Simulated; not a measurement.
Density of states of MnGa (P-6m2, a = 2.689 Å, b = 2.689 Å, c = 4.029 Å, α = 90.00°, β = 90.00°, γ = 120.00°), in states per eV and primitive cell, averaged over bins of 0.5 eV. The calculation used DFT PBEsol, scalar-relativistic, plane waves, PAW.

Cutoff 420 eV; k points 18×18×10 on the computed 2-atom cell (Γ-centred); Gaussian smearing, width 0.10 eV; collinear spin from starting moments 1.89 0 μB.

The cell is relaxed at this level. The states (both spins) are summed by tetrahedra on a 27×27×15 mesh at the self-consistent density. Energies are bin centres; the table starts no lower than −8 eV and ends at 6 eV, or lower where the solved bands end.

It is a metal at this level.

| E − E_F (eV) | total | Mn 3d up | Mn 3d down | Ga 4p up | Ga 4p down | Ga 4s up | Ga 4s down |
| --- | --- | --- | --- | --- | --- | --- | --- |
| -7.80 | 0.28 | 0.01 | 0.01 | 0.06 | 0.06 | 0.06 | 0.06 |
| -7.30 | 0.28 | 0.02 | 0.01 | 0.06 | 0.06 | 0.06 | 0.05 |
| -6.80 | 0.32 | 0.02 | 0.01 | 0.08 | 0.07 | 0.06 | 0.05 |
| -6.30 | 0.37 | 0.03 | 0.02 | 0.09 | 0.08 | 0.06 | 0.06 |
| -5.80 | 0.44 | 0.05 | 0.03 | 0.10 | 0.09 | 0.06 | 0.06 |
| -5.30 | 0.50 | 0.07 | 0.04 | 0.10 | 0.11 | 0.06 | 0.06 |
| -4.80 | 0.44 | 0.06 | 0.04 | 0.09 | 0.09 | 0.04 | 0.05 |
| -4.30 | 0.57 | 0.11 | 0.04 | 0.12 | 0.10 | 0.05 | 0.06 |
| -3.80 | 0.91 | 0.31 | 0.07 | 0.19 | 0.13 | 0.04 | 0.06 |
| -3.30 | 1.29 | 0.58 | 0.13 | 0.22 | 0.18 | 0.03 | 0.05 |
| -2.80 | 1.55 | 0.77 | 0.24 | 0.18 | 0.20 | 0.03 | 0.04 |
| -2.30 | 1.79 | 1.00 | 0.32 | 0.15 | 0.20 | 0.03 | 0.03 |
| -1.80 | 2.67 | 1.43 | 0.62 | 0.17 | 0.25 | 0.04 | 0.03 |
| -1.30 | 2.46 | 1.16 | 0.87 | 0.10 | 0.18 | 0.01 | 0.03 |
| -0.80 | 2.96 | 1.52 | 1.05 | 0.05 | 0.19 | 0.01 | 0.03 |
| -0.30 | 1.30 | 0.57 | 0.57 | 0.06 | 0.04 | 0.01 | 0.01 |
| 0.20 | 1.67 | 0.78 | 0.68 | 0.09 | 0.03 | 0.03 | 0.01 |
| 0.70 | 1.77 | 0.41 | 1.13 | 0.09 | 0.06 | 0.03 | 0.01 |
| 1.20 | 1.80 | 0.22 | 1.30 | 0.12 | 0.06 | 0.04 | 0.01 |
| 1.70 | 1.42 | 0.17 | 0.90 | 0.13 | 0.09 | 0.05 | 0.03 |
| 2.20 | 0.96 | 0.09 | 0.54 | 0.11 | 0.10 | 0.04 | 0.04 |
| 2.70 | 0.73 | 0.08 | 0.27 | 0.12 | 0.11 | 0.06 | 0.04 |
| 3.20 | 0.65 | 0.08 | 0.15 | 0.15 | 0.10 | 0.07 | 0.04 |
| 3.70 | 0.71 | 0.06 | 0.15 | 0.15 | 0.13 | 0.07 | 0.07 |
| 4.20 | 0.76 | 0.05 | 0.13 | 0.14 | 0.16 | 0.07 | 0.07 |
| 4.70 | 0.71 | 0.04 | 0.10 | 0.15 | 0.14 | 0.05 | 0.07 |
| 5.20 | 0.76 | 0.04 | 0.08 | 0.15 | 0.15 | 0.05 | 0.06 |
| 5.70 | 0.76 | 0.03 | 0.06 | 0.14 | 0.14 | 0.05 | 0.06 |

The columns after the total are the main Löwdin projections on the occupied valence shells of the potentials; 2 others are left out. The rest of the total lies in those, in shells that are empty in the free atom, which aren't projected, and between the atoms.

Only parallel moments were tried here.

Only this magnetic start was tried.

Whether MnGa exists in this form wasn't checked.

Timing: 3 timed runs behind this (inputs of 2 to 29 atoms) took 4.8 to 70 s of wall time each, on 1 to 8 threads of Arm Neoverse V2 (where recorded). Some hosts were shared, so the times are rough. The program was a development build.
